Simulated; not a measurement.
## Notes on MgTiO3

```
CELL_PARAMETERS angstrom
2.55948 1.47772 4.69154
-2.55948 1.47772 4.69154
0.00000 -2.95544 4.69153
ATOMIC_POSITIONS crystal
Mg 0.35986 0.35986 0.35986
Mg 0.64014 0.64014 0.64014
Ti 0.14590 0.14590 0.14590
Ti 0.85410 0.85410 0.85410
O 0.56490 0.94801 0.22434
O 0.22434 0.56490 0.94801
O 0.94801 0.22434 0.56490
O 0.43510 0.05199 0.77566
O 0.77566 0.43510 0.05199
O 0.05199 0.77566 0.43510
```

The numbers come from plane-wave PAW DFT: LDA, with U_eff = 3.28 eV on Ti d (all-electron-ortho-atomic projectors), no spin polarisation, 420 eV, 6×6×6 Γ-centred k points, fermi-dirac occupations (width 0.1 eV). Nothing was relaxed.

Give the Bader charges.

Bader charges in e: Mg +1.72, Ti +2.28, O -1.33. In the mean Ti gives up most and O takes most.

Which atom feels the largest force, and which way?

The largest is on Mg2 (and as large on other atoms): 0.36 eV/Å, components (0.00, 0.00, 0.36). It makes 115° with the line to a nearest neighbour, O6 at 2.04 Å.

Is the cell too large or too small?

The pressure is -11.1 GPa (compression positive), so with the atoms held at these fractions the cell would first shrink.

What do density and ELF say about some of the short contacts?

Ti–O at 1.88 Å: least valence density 0.88 e/Å³ and ELF 0.26 there. Mg–O at 2.04 Å: least valence density 0.30 e/Å³ and ELF 0.07 there, a closed-shell (ionic or weak) contact. These are pseudo-fields; inside the PAW spheres they differ from the all-electron ones.

Which orbitals make up the band edges?

Within 0.7 eV of the edges, the states project mainly on O p (95 %) below the gap and on Ti d (82 %) and O p (14 %) above it.

What is the band gap?

The gap is 3.78 eV, indirect (the least direct gap found is 3.80 eV).

Origin: a database entry at a rescaled volume. Caveats: atoms or cell far from equilibrium.

Timing: the run behind this (10 atoms in its input) needed 2.3 min on one thread (processor not recorded). The program was a development build.
